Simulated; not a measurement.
**CuO (Tenorite) under changes of volume**

One of the cells (10.163 Å³/atom); the others are scaled copies at fixed shape and fractional positions:

```
Cu O
1.0
     2.34465   -1.71340    0.00000
     2.34465    1.71340    0.00000
    -0.86055    0.00000    5.05944
Cu O
2 2
Direct
  0.49680 0.00320 0.50000
  0.00320 0.49680 0.00000
  0.40560 0.57140 0.75370
  0.57140 0.40560 0.25370
```

| Item | Value |
| --- | --- |
| Program | unnamed code |
| Functional | PBEsol |
| Potentials or basis | all-electron LAPW, scalar-relativistic |
| Cutoff | 426 eV (chosen from the basis error) |
| Basis error allowed | 0.002 eV/atom |
| k mesh | 10 × 10 × 5 |
| Occupations | fermi-dirac, width 0.05 eV |
| Spin | no spin polarisation |

```csv
volume (Å³/atom),energy over the lowest point (meV/atom),pressure (GPa),largest force (eV/Å)
9.553,12.90,9.6,0.916
9.756,3.69,5.0,0.845
9.959,0.00,0.9,0.779
10.163,1.23,-2.7,0.757
10.366,6.84,-6.0,0.749
10.569,16.36,-8.9,0.747
10.772,?,?,?
```

Task: What does the run at 10.772 Å³/atom give?

Result: Energy over the lowest point 29.36 meV/atom; pressure -11.5 GPa; largest force 0.750 eV/Å.

Worked out: A Birch-Murnaghan fit of order 3 (a polynomial in V^(-2/3)) to the other rows has its minimum at 10.01 Å³/atom with B0 = V·E''(V) = 186 GPa and B' = 4.7 at fixed shape and positions, which overstates the stiffness. It gives 29.36 meV/atom at 10.772 Å³/atom, against the run's 29.36, and -dE/dV = -11.5 GPa, against -11.5.

Energies are extrapolated to zero smearing.

Caveats: the run has no spin polarisation.

Cost: 7 timed runs behind this (PBEsol single point; inputs of 4 atoms) needed 1.7 to 2 min of wall time each (median 1.8 min), on 2 threads of AMD EPYC 7R43 (Zen 3). Launch command: `dft run input.yaml --threads 2 --pin off --max-ram 6144MiB --backend cpu --events-out ev --progress --plain --runs-dir out`. The hosts were shared, and the program was a development build.
